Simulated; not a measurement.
# BeTe (P6_3mc) under strain

BeTe (P6_3mc) from a database structure, relaxed with r2SCAN. It is hexagonal, P6_3mc (No. 186); conventional cell a = 3.987 Å, c = 6.581 Å, 22.65 Å³ an atom. Be has 4 Te at 2.45–2.46 Å; Te has 4 Be at 2.45–2.46 Å.

The axes x, y and z are those of this cell:
```yaml
crystal:
  lattice:
    - [3.98662, 0.00000, 0.00000]
    - [-1.99331, 3.45251, 0.00000]
    - [0.00000, 0.00000, 6.58138]
  atoms:
    - { symbol: Be, position: [0.66667, 0.33333, 0.50074] }
    - { symbol: Be, position: [0.33333, 0.66667, 0.00074] }
    - { symbol: Te, position: [0.66667, 0.33333, 0.87426] }
    - { symbol: Te, position: [0.33333, 0.66667, 0.37426] }
```

Unstrained: PBE gives an indirect gap of 2.237 eV, from Γ to M; the least direct gap is 2.739 eV at Γ. r2SCAN gives an indirect gap of 2.574 eV, from Γ to M; the least direct gap is 3.200 eV at Γ. The HSE06 gap is indirect, 2.917 eV (Γ to M), below the direct gap of 3.531 eV at Γ. Meshes: PBE 12×12×4, r2SCAN 12×12×4, HSE06 6×6×4. Strains are changes of length per length. After each strain the atoms were relaxed again with r2SCAN within the symmetry that the strain leaves, so tilts or polar shifts that break it weren't tested; points keep the names that they have in the unstrained zone. No spin polarisation and no zero-point or thermal motion.

Changes of the least gap in eV (an overlap counts as a negative gap):

| strain | volume change (%) | space group | PBE | r2SCAN | HSE06 | energy rise, r2SCAN (meV/atom) |
| --- | --- | --- | --- | --- | --- | --- |
| isotropic -1.35 % on every length | -4.0 | P6_3mc | -0.076 | -0.081 | -0.081 | 7.0 |
| isotropic +3.83 % on every length | +11.9 | P6_3mc | +0.168 | +0.170 | +0.180 | 49.6 |
| biaxial -2.59 % in x and y, z held | -5.1 | P6_3mc | -0.224 | -0.276 | -0.271 | 15.1 |
| uniaxial -2.91 % along y | -2.9 | Cmc2_1 | -0.331 | -0.348 | -0.347 | 7.3 |

Isotropic -1.35 % on every length. HSE06: the gap goes from 2.917 to 2.836 eV (-0.081 eV); with r2SCAN the top three valence levels at Γ, grouped 2+1 from the top over 194 meV, become 2+1 over 218 meV. Stress change with r2SCAN, compression positive: xx +2.56, yy +2.56, zz +2.68 GPa. For HSE06, dE_g/d ln V = 2.0 eV over this step.

Isotropic +3.83 % on every length. HSE06: the gap goes from 2.917 to 3.097 eV (+0.180 eV); with r2SCAN the top three valence levels at Γ, grouped 2+1 from the top over 194 meV, become 2+1 over 137 meV. Stress change with r2SCAN, compression positive: xx -5.26, yy -5.26, zz -5.42 GPa. For HSE06, dE_g/d ln V = 1.6 eV over this step.

Biaxial -2.59 % in x and y, z held. HSE06: the gap goes from 2.917 to 2.646 eV (-0.271 eV); the edges move from Γ → M to Γ → K; with r2SCAN the top three valence levels at Γ, grouped 2+1 from the top over 194 meV, become 2+1 over 463 meV. Stress change with r2SCAN, compression positive: xx +4.49, yy +4.49, zz +1.23 GPa.

Uniaxial -2.91 % along y, other directions held. HSE06: the gap goes from 2.917 to 2.570 eV (-0.347 eV); the M points, equivalent before, split by 338 meV, and the conduction bottom lies at those like (0, 1/2, 0); with r2SCAN the top three valence levels at Γ, grouped 2+1 from the top over 194 meV, become 1+1+1 over 434 meV. Stress change with r2SCAN, compression positive: xx +1.11, yy +3.76, zz +0.63 GPa.

No spin-orbit coupling is included; it can move band edges with weight on the heavy atoms by tenths of an eV.

The meshes of the hybrids are coarse, so their gaps aren't converged to the digits shown.

The splittings at Γ are without spin-orbit coupling, which regroups them where it is of like size or larger.

Wall times with 4 atoms in the input: PBE single point (5 runs), 3.3 to 6.6 s each; r2SCAN single point (5 runs), 7 to 14 s each; HSE06 single point (5 runs), 64 to 90 s each. They ran on 4 threads of Arm Neoverse V2. Launch command: `dft run input.yaml --threads 4 --pin off --max-ram 4608MiB --backend cpu --events-out ev --progress --plain --runs-dir out`. Each time covers all that its run computed. The hosts were shared, so the times are rough. The program was a development build.
